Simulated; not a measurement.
## Relaxing ytterbium (fcc)

Computed with DFT, revPBE, plane waves (420 eV) with PAW, scalar-relativistic. The PAW files were generated under PBE, with cores re-solved for the functional.

k-point mesh 10×10×10, Fermi-Dirac smearing 0.1 eV, no spin polarisation. Cell and atoms relax.

Starting structure:

```yaml
crystal:
  lattice:
    - [0.0, 2.7431, 2.7431]
    - [2.7431, 0.0, 2.7431]
    - [2.7431, 2.7431, 0.0]
  atoms:
    - { symbol: Yb, position: [0.0, 0.0, 0.0] }
hamiltonian:
  xc: revpbe
  pseudopotentials:
    kind: paw
    paw:
      Yb: "pseudopotentials/Yb.paw"
basis:
  ecutwfc: 420
  fft_grid_basis: typed
kpoints:
  mp_grid: { grid: [10, 10, 10], shift: [0, 0, 0] }
magnetization:
  spin_polarized: false
scf:
  occupations: { method: fermi_dirac, width: 0.1 }
relax:
  max_steps: 60
  f_tol: 0.01
  cell: {}
```

The pressure at the start is -1.1 GPa. By how much does the volume change?

From 41.28 to 38.17 Å³ per atom, -7.5 %. The final cell has a = 5.345 Å.

How much energy does the relaxation gain?

11.9 meV per atom.

Run time: the revPBE relaxation behind this took 13 s (wall time) on one thread (processor not recorded). The program was a development build.
